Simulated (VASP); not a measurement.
Here is a VASP 6.6.1 calculation.

INCAR

```
PREC     = Accurate       # precision mode
ENCUT    = 600            # plane-wave cutoff, eV
EDIFF    = 1E-6           # SCF threshold, eV
ISMEAR   = -1             # smearing method
SIGMA    = 0.02           # smearing width, eV
LREAL    = False          # projectors in reciprocal space
LASPH    = True           # aspherical terms in the spheres
NELM     = 80             # most SCF steps
ALGO     = Normal         # electronic algorithm
ISIF     = 2              # what is computed and relaxed
LWAVE    = False          # write WAVECAR
LCHARG   = False          # write CHGCAR
LMAXMIX  = 4              # l up to which the mixer works
GGA      = BF             # functional
LUSE_VDW = True         
ZAB_VDW  = -1.8867      
NBANDS   = 20             # bands
```

Contents of KPOINTS:

```
Automatic mesh
0
Gamma
  10 10 6
```

POSCAR

```
Ta2C
1.0
    3.1059000000      0.0000000000      0.0000000000
   -1.5529500000      2.6897883016      0.0000000000
    0.0000000000      0.0000000000      4.9464000000
Ta C
2 1
Cartesian
    1.5870620997      0.8855590025      3.6097738992
    0.0513281034      1.6144593548      1.3386046608
   -0.0120912687      0.0528328218      0.0554441976
```

KPOINTS_OPT

```
path GMKGALHA,LM,KH
10
line-mode
reciprocal
 0.0000000000  0.0000000000  0.0000000000  G
 0.5000000000  0.0000000000  0.0000000000  M

 0.5000000000  0.0000000000  0.0000000000  M
 0.3333333333  0.3333333333  0.0000000000  K

 0.3333333333  0.3333333333  0.0000000000  K
 0.0000000000  0.0000000000  0.0000000000  G

 0.0000000000  0.0000000000  0.0000000000  G
 0.0000000000  0.0000000000  0.5000000000  A

 0.0000000000  0.0000000000  0.5000000000  A
 0.5000000000  0.0000000000  0.5000000000  L

 0.5000000000  0.0000000000  0.5000000000  L
 0.3333333333  0.3333333333  0.5000000000  H

 0.3333333333  0.3333333333  0.5000000000  H
 0.0000000000  0.0000000000  0.5000000000  A

 0.5000000000  0.0000000000  0.5000000000  L
 0.5000000000  0.0000000000  0.0000000000  M

 0.3333333333  0.3333333333  0.0000000000  K
 0.3333333333  0.3333333333  0.5000000000  H
```

Potentials or basis: VASP PAW PBE potentials, release 64 (Ta_pv, C).

Launch:

```console
$ cat potpaw_PBE.64/Ta_pv/POTCAR potpaw_PBE.64/C/POTCAR > POTCAR
$ mpirun -np 1 vasp_std > vasp.out
```

(1) Predict the pressure.

(2) Predict the largest force.

(3) What does it give for the band gap along the path?

Results:

(1) 4.0 GPa.

(2) 2.967 eV/Å.

(3) none (metal or under the smearing width).

Caveat: the PAW data sets were made with another functional, which shifts forces and pressure a little; spin-orbit coupling is left out, which moves the levels of the heavy elements.

Timing: the BEEF-vdW band structure behind this (3 atoms in its input) needed 3.6 min (wall time) on one MPI rank of Intel Xeon 6975P-C (Granite Rapids). The host was shared, so the time is rough.
